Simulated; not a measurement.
This log comes from an electronic-structure code, run on LaNbO4 (I4_1/a) from a database structure. The input holds the cell as the database lists it.

The cell given to it:
```xyz
12
Lattice="-2.7102 2.7102 5.8029 2.7102 -2.7102 5.8029 2.7102 2.7102 -5.8029" Properties=species:S:1:pos:R:3 pbc="T T T"
La    0.0000    0.0000    0.0000
La    0.0000    2.7102    2.9015
Nb    0.0000    0.0000    5.8029
Nb    2.7102    0.0000    2.9015
O     0.8935    1.3216    4.7867
O     1.3886    0.8935    1.8852
O     1.3216    1.8167    7.6882
O     1.8167    1.3886   -1.0162
O     0.8935    4.0318   -1.8852
O     1.3886    3.6037    1.0162
O     1.3216   -0.8935    6.8191
O     1.8167   -1.3216    3.9177
```

What the program printed (shortened):
```
Functional definition: PBE
Crystal: 12 atoms, lattice volume = 170.488 Å³
Basis set: ecut = 420 eV, 3355 PW (Γ)
Bands: 60, of which v1, the nominal top of the filled ones, is band 48 counted from 1 (47 counted from 0)
Symmetry: 8 space group operations
Space group: I41/a (ITA 88)
k-points: 36 of 216
preconditioner: auto → Resta (q_TF=auto, 2.479 Å⁻¹)  ε∞=5.6  [insulator: Δε(μ)=3.992 eV  σ=0.020 eV  ℏωp=24.8 eV]
SCF 1 converged in 6 iterations: F = -26162.303878 eV  dr2 = 9.19e-8
relax step 1: F+E_penalty+E_count = -26162.30387806 eV  max|allowed force component| = 3.626e-1 eV/Å  Δτ_max = 0.0000 Å  P = -0.431 GPa  Ω = 170.488 Å³
SCF 2 converged in 7 iterations: F = -26162.309165 eV  dr2 = 1.85e-7
relax step 2: F+E_penalty+E_count = -26162.30916502 eV  max|allowed force component| = 1.290e-1 eV/Å  Δτ_max = 0.0393 Å  P = -2.255 GPa  Ω = 175.969 Å³
SCF 3 converged in 6 iterations: F = -26162.349272 eV  dr2 = 3.35e-7
relax step 3: F+E_penalty+E_count = -26162.34927224 eV  max|allowed force component| = 2.238e-2 eV/Å  Δτ_max = 0.0291 Å  P = -0.096 GPa  Ω = 173.341 Å³
SCF 4 converged in 6 iterations: F = -26162.351904 eV  dr2 = 2.20e-8
relax step 4: F+E_penalty+E_count = -26162.35190433 eV  max|allowed force component| = 8.914e-3 eV/Å  Δτ_max = 0.0098 Å  P = +0.100 GPa  Ω = 172.936 Å³
SCF 5 converged in 4 iterations: F = -26162.351628 eV  dr2 = 7.17e-8
relax step 5: F+E_penalty+E_count = -26162.35162770 eV  max|allowed force component| = 4.637e-4 eV/Å  Δτ_max = 0.0004 Å  P = -0.007 GPa  Ω = 173.043 Å³
SCF 6 converged in 6 iterations: F = -26162.361325 eV  dr2 = 9.85e-11
relax step 6: F+E_penalty+E_count = -26162.36132488 eV  max|allowed force component| = 5.209e-4 eV/Å  Δτ_max = 0.0000 Å  P = +0.096 GPa  Ω = 173.043 Å³  (SCF on a basis re-selected at this cell)
SCF 7 converged in 5 iterations: F = -26162.360855 eV  dr2 = 2.60e-8
relax step 7: F+E_penalty+E_count = -26162.36085451 eV  max|allowed force component| = 1.078e-3 eV/Å  Δτ_max = 0.0014 Å  P = +0.002 GPa  Ω = 173.203 Å³
SCF 8 converged in 6 iterations: F = -26162.361447 eV  dr2 = 7.56e-12
relax step 8: F+E_penalty+E_count = -26162.36144711 eV  max|allowed force component| = 1.086e-3 eV/Å  Δτ_max = 0.0000 Å  P = +0.005 GPa  Ω = 173.203 Å³  (SCF on a basis re-selected at this cell)
Free energy (F): -26162.361447 eV
Fermi energy:    10.378042 eV
--- Forces (eV/Å), atoms counted from 1 ---
  atom   1  La      0.00000      0.00000      0.00000
  atom   2  La      0.00000      0.00000      0.00000
  atom   3  Nb      0.00000      0.00000      0.00000
  atom   4  Nb      0.00000      0.00000      0.00000
  atom   5  O       0.00047    -0.00035      0.00109
  atom   6  O       0.00035      0.00047      0.00109
  atom   7  O     -0.00035    -0.00047      0.00109
  atom   8  O     -0.00047      0.00035      0.00109
  atom   9  O       0.00047    -0.00035    -0.00109
  atom  10  O       0.00035      0.00047    -0.00109
  atom  11  O     -0.00035    -0.00047    -0.00109
  atom  12  O     -0.00047      0.00035    -0.00109
--- Stress (GPa, compression-positive) ---
       -0.001548       0.000000       0.000000
        0.000000      -0.001548       0.000000
        0.000000       0.000000       0.017146
  P = ⅓ Tr σ = 0.0047 GPa (0.047 kbar)
--- Relaxed structure (6 steps of the walk, 6 accepted, 2 SCFs on fresh bases) ---
  F+E_penalty+E_count = -26162.36144711 eV   max|allowed force component| = 1.086e-3 eV/Å
  cell:  # Å, volume = 173.2032 Å³
    - [-2.716273, 2.716273, 5.868797]
    - [2.716273, -2.716273, 5.868797]
    - [2.716273, 2.716273, -5.868797]
  atoms:
    - { symbol: La, position: [0.000000, 0.000000, 0.000000] }
    - { symbol: La, position: [0.750000, 0.250000, 0.500000] }
    - { symbol: Nb, position: [0.500000, 0.500000, 0.000000] }
    - { symbol: Nb, position: [0.250000, 0.750000, 0.500000] }
    - { symbol: O, position: [0.660688, 0.573082, 0.403827] }
    - { symbol: O, position: [0.323082, 0.419254, 0.412394] }
    - { symbol: O, position: [1.006861, 0.910688, 0.587606] }
    - { symbol: O, position: [0.169254, 0.256861, 0.596173] }
    - { symbol: O, position: [0.580746, -0.006861, 0.903827] }
    - { symbol: O, position: [0.743139, 0.339312, 0.912394] }
    - { symbol: O, position: [0.426918, 0.830746, 0.087606] }
    - { symbol: O, position: [0.089312, 0.676918, 0.096173] }
```

Q: Write the input file that gave this output.

A:
```yaml
crystal:
  # lattice and atoms as above
kpoints:
  mp_grid: { grid: [6, 6, 6] }
hamiltonian:
  xc: pbe
scf:
  occupations: { method: fermi_dirac, width: 0.02 }
relax:
  f_tol: 0.005
  cell: {}
```
The relax steps with a changing cell volume need the relax block with cell. This is the file that was run, less any keys that only write grids; thresholds and some counts can't be read off the log exactly.

Wall time 53 s on 1 × NVIDIA H100 80GB HBM3 with 2 threads of AMD EPYC 7R13 Processor (Zen 3), on a shared host, load about 5.0 per core; peak host memory 1.2 GiB.

No spin polarisation and no zero-point or thermal motion.
